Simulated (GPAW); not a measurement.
# CoO2 in GPAW: further runs, part 2 of 2

GPAW 26.7.0. Earlier steps stand in the parts before.

### Step 4. Single point, RPBE, collinear spin, ferromagnetic start (the (0 0 1) slab of CoO2, cut from the database cell, not relaxed)

The input, run.py:

```python
import numpy as np
from ase.dft.bandgap import bandgap
from ase.io import read, write
from gpaw import GPAW, PW

atoms = read('POSCAR')
atoms.set_initial_magnetic_moments([0.0, 2.0, 0.0, 0.0, 2.0, 0.0, 0.0, 2.0, 0.0])
atoms.pbc = (True, True, False)

calc = GPAW(mode=PW(600),
            xc='RPBE',
            kpts={'size': (11, 11, 1), 'gamma': True},
            occupations={'name': 'fermi-dirac', 'width': 0.05},
            nbands=57,
            convergence={'density': 1e-05, 'energy': 1e-05},
            maxiter=150,
            poissonsolver={'dipolelayer': 'xy'},
            txt='gpaw.txt')
atoms.calc = calc
energy = atoms.get_potential_energy()
forces = atoms.get_forces()
calc.write('gs.gpw')
write('result.traj', atoms)
print(f'Energy: {energy:.6f} eV')
print('Forces (eV/A):')
print(forces.round(4))
print('Moments:', calc.get_magnetic_moments().round(3))
print('Fermi level:', round(calc.get_fermi_level(), 4), 'eV')
print(f'Gap: {bandgap(calc)[0]:.4f} eV, direct: {bandgap(calc, direct=True)[0]:.4f} eV')

v = calc.get_electrostatic_potential().mean(axis=(0, 1))
z = np.arange(len(v)) * atoms.cell[2, 2] / len(v)
ef = calc.get_fermi_level()
np.savetxt('planar.dat', np.c_[z, v], fmt='%.4f')
below, above = np.interp([1.5, atoms.cell[2, 2] - 1.5], z, v) - ef
print(f'Work functions: bottom {below:.4f} eV, top {above:.4f} eV')
print('Dipole moment:', *calc.get_dipole_moment().round(5), 'e A')
```

The input, POSCAR:

```
CoO2
1.0
    2.8207980692      0.0000000000      0.0000000000
   -1.4103990346      2.4428827869      0.0000000000
    0.0000000000      0.0000000000     25.1767200000
O Co O Co O Co O
1 1 2 1 2 1 1
Direct
    0.6666666667      0.3333333334      0.2978942452
    0.0000000000      0.0000000000      0.3315785376
    0.3333333333      0.6666666666      0.3652628301
    0.6666666667      0.3333333334      0.4663157075
    0.0000000000      0.0000000000      0.5000000000
    0.3333333333      0.6666666666      0.5336842925
    0.6666666667      0.3333333334      0.6347371699
    0.0000000000      0.0000000000      0.6684214624
    0.3333333333      0.6666666666      0.7021057548
```

Potentials or basis: the program's PAW data sets (release 1.2.1) made for this functional, pw.

Started as:

```console
$ OMP_NUM_THREADS=1 python run.py
```

gpaw.txt:

```text
__  _  _
 | _ |_)|_||  |
 |__||  | ||/\| - 26.7.0

Input parameters:
  mode=PW(ecut=600.0),
  convergence={'density': 1e-05, 'energy': 1e-05},
  kpts=MonkhorstPack(size=(11, 11, 1), gamma=True),
  maxiter=150,
  nbands=57,
  occupations=Occupations(name='fermi-dirac', width=0.05),
  poissonsolver=PoissonSolver(dipolelayer='xy'),
  xc=XC(name='RPBE')

Diagonalizing LCAO Hamiltonian
Converting LCAO to pw mode

        O

       Co
           O

        O
       Co
           O

        O

       Co  O

Atoms  # Å, Bohr magnetons
|   | symbol |         x |        y |         z |    initial magnetic moments |
|---|--------|-----------|----------|-----------|-----------------------------|
| 0 |      O |  1.410399 | 0.814294 |  7.500000 | ( 0.0000,  0.0000,  0.0000) |
| 1 |     Co |  0.000000 | 0.000000 |  8.348060 | ( 0.0000,  0.0000,  2.0000) |
| 2 |      O | -0.000000 | 1.628589 |  9.196120 | ( 0.0000,  0.0000,  0.0000) |
| 3 |      O |  1.410399 | 0.814294 | 11.740300 | ( 0.0000,  0.0000,  0.0000) |
| 4 |     Co |  0.000000 | 0.000000 | 12.588360 | ( 0.0000,  0.0000,  2.0000) |
| 5 |      O | -0.000000 | 1.628589 | 13.436420 | ( 0.0000,  0.0000,  0.0000) |
| 6 |      O |  1.410399 | 0.814294 | 15.980600 | ( 0.0000,  0.0000,  0.0000) |
| 7 |     Co |  0.000000 | 0.000000 | 16.828660 | ( 0.0000,  0.0000,  2.0000) |
| 8 |      O | -0.000000 | 1.628589 | 17.676720 | ( 0.0000,  0.0000,  0.0000) |

Unit cell  # Å
| periodic |         x |        y |         z |   lengths |     angles |
|----------|-----------|----------|-----------|-----------|------------|
|      yes |  2.820798 | 0.000000 |  0.000000 |  2.820798 |  90.000000 |
|      yes | -1.410399 | 2.442883 |  0.000000 |  2.820798 |  90.000000 |
|       no |  0.000000 | 0.000000 | 25.176720 | 25.176720 | 120.000000 |

Number of symmetries: 12
Symmetry operations  # r_c * U_cc + t_c -> r_c
|    | kind |            matrix            |
|----|------|------------------------------|
|  0 |  σ   |  1, 1, 0,  0,-1, 0,  0, 0, 1 |
|  1 |  S6  |  1, 1, 0, -1, 0, 0,  0, 0,-1 |
|  2 |  E   |  1, 0, 0,  0, 1, 0,  0, 0, 1 |
|  3 |  C2  |  1, 0, 0, -1,-1, 0,  0, 0,-1 |
|  4 |  C2  |  0, 1, 0,  1, 0, 0,  0, 0,-1 |
|  5 |  C3  |  0, 1, 0, -1,-1, 0,  0, 0, 1 |
|  6 |  S6  |  0,-1, 0,  1, 1, 0,  0, 0,-1 |
[... 147 lines left out ...]
|iter:  10| |  -58.862020 | -1.71 | -1.30 |  +2.4670|
|iter:  11| |  -58.778290 | -2.23 | -1.51 |  +2.0246|
|iter:  12| |  -58.751996 | -3.43 | -1.76 |  +2.2145|
|iter:  13| |  -58.760796 | -4.01 | -2.08 |  +2.4053|
|iter:  14| |  -58.765171 | -4.42 | -2.32 |  +2.4227|
|iter:  15| |  -58.768337 | -4.06 | -2.08 |  +2.4516|
|iter:  16| |  -58.767517 | -4.35 | -2.33 |  +2.3197|
|iter:  17| |  -58.772542 | -4.20 | -2.65 |  +2.3337|
|iter:  18| |  -58.771533 | -4.10 | -2.39 |  +2.2709|
|iter:  19| |  -58.771164 | -4.56 | -2.59 |  +2.2730|
|iter:  20| |  -58.771616c| -5.14 | -3.03 |  +2.2506|
|iter:  21| |  -58.771921 | -5.20 | -3.20 |  +2.2258|
|iter:  22| |  -58.771953c| -5.99 | -3.42 |  +2.2190|
|iter:  23| |  -58.772012c| -6.11 | -3.66 |  +2.2027|
|iter:  24| |  -58.772026c| -6.68 | -3.96 |  +2.1918|
|iter:  25| |  -58.772011c| -7.23 | -3.90 |  +2.1940|
|iter:  26| |  -58.772012c| -7.66c| -4.60 |  +2.1937|
|iter:  27| |  -58.772012c| -7.73c| -4.78 |  +2.1932|
|iter:  28| |  -58.772013c| -8.15c| -4.56 |  +2.1931|
|iter:  29| |  -58.772012c| -8.50c| -5.51c|  +2.1932|

Converged in 29 steps
Energy contributions relative to reference atoms: (reference = -125982.162912)

Energy contributions:
  Kinetic:          76.079467
  Coulomb:         -73.153690
  Zero:              1.083643
  External:          0.000000
  Xc:              -62.752068
  Entropy:          -0.058727
  Spinorbit:         0.000000
  ----------------------------
  Free energy:     -58.801376
  Extrapolated:    -58.772012

dipole moment: (-11.530712, -19.971779, -0.000014)  # |e|*Ang

Total magnetic moment: (0.000000, 0.000000, 2.193242)

Local magnetic moments
|        x |        y |        z |
|----------|----------|----------|
| 0.000000 | 0.000000 | 0.066236 |  # O    0
| 0.000000 | 0.000000 | 0.536411 |  # Co   1
| 0.000000 | 0.000000 | 0.060859 |  # O    2
| 0.000000 | 0.000000 | 0.063346 |  # O    3
| 0.000000 | 0.000000 | 0.516713 |  # Co   4
| 0.000000 | 0.000000 | 0.063346 |  # O    5
| 0.000000 | 0.000000 | 0.060859 |  # O    6
| 0.000000 | 0.000000 | 0.536411 |  # Co   7
| 0.000000 | 0.000000 | 0.066236 |  # O    8

Fermi level: -0.949
Eigenvalues  # (at kpt = [0.000, 0.000, 0.000])
| band index |      eig [eV] | occ [0-1] |      eig [eV] | occ [0-1] |
|------------|---------------|-----------|---------------|-----------|
|          0 |       -21.401 |     1.000 |       -21.266 |     1.000 |
|        ... |               |           |               |           |
|         22 |        -2.794 |     1.000 |        -2.346 |     1.000 |
|         23 |        -2.511 |     1.000 |        -2.255 |     1.000 |
|         24 |        -2.511 |     1.000 |        -2.253 |     1.000 |
|         25 |        -2.475 |     1.000 |        -2.251 |     1.000 |
|         26 |        -2.475 |     1.000 |        -2.249 |     1.000 |
|         27 |        -2.457 |     1.000 |        -2.248 |     1.000 |
[... 8 lines left out ...]
|         36 |         2.010 |     0.000 |         2.298 |     0.000 |
|         37 |         2.034 |     0.000 |         2.319 |     0.000 |
|        ... |               |           |               |           |
|         56 |        18.845 |     0.000 |        18.946 |     0.000 |

No gap
No difference between direct/indirect transitions
vacuum-level: 6.208  # V
Workfunctions: 7.156, 7.156 eV (top, bottom)

Forces  # eV/Ang
|        x |        y |        z |
|----------|----------|----------|
| -0.00000 |  0.00000 | -2.04555 |  # O    0
|  0.00000 |  0.00000 | -0.07744 |  # Co   1
|  0.00000 | -0.00000 |  1.89024 |  # O    2
| -0.00000 |  0.00000 | -1.90047 |  # O    3
|  0.00000 |  0.00000 |  0.00000 |  # Co   4
| -0.00000 |  0.00000 |  1.90047 |  # O    5
|  0.00000 |  0.00000 | -1.89024 |  # O    6
|  0.00000 |  0.00000 |  0.07744 |  # Co   7
| -0.00000 |  0.00000 |  2.04555 |  # O    8

# Writing to gs.gpw (mode='')
```

planar.dat:

```text
0.0000 6.2079
0.0874 6.2080
0.1748 6.2081
0.2623 6.2080
0.3497 6.2079
0.4371 6.2079
[... 280 lines left out ...]
25.0019 6.2081
25.0893 6.2080
```

Wall time 4.1 min (1 thread of Intel Xeon 6975P-C (Granite Rapids), shared host); peak memory 0.43 GiB.

Results:

- Free energy: -58.8014 eV
- Largest force: 2.046 eV/Å
- Band gap on the k mesh: none (metal or under the smearing width)
- Net moment: 2.19 μB per cell
- Site moments: O +0.07, +0.06; Co +0.54, +0.52 μB
- Dipole across the slab: 0.00 e·Å
- Work function of the upper face: 7.16 eV
- Work function of the lower face: 7.16 eV

Forces in eV/Å, atoms in the order of the input:
```
O    0.000  0.000 -2.046
Co   0.000  0.000 -0.077
O    0.000  0.000  1.890
O    0.000  0.000 -1.900
Co   0.000  0.000  0.000
O    0.000  0.000  1.900
O    0.000  0.000 -1.890
Co   0.000  0.000  0.077
O    0.000  0.000  2.046
```

Caveat: these data sets are soft for forces on short bonds; semilocal functionals often make such compounds metallic where correlation or magnetic order opens a gap, which also shifts bond lengths.
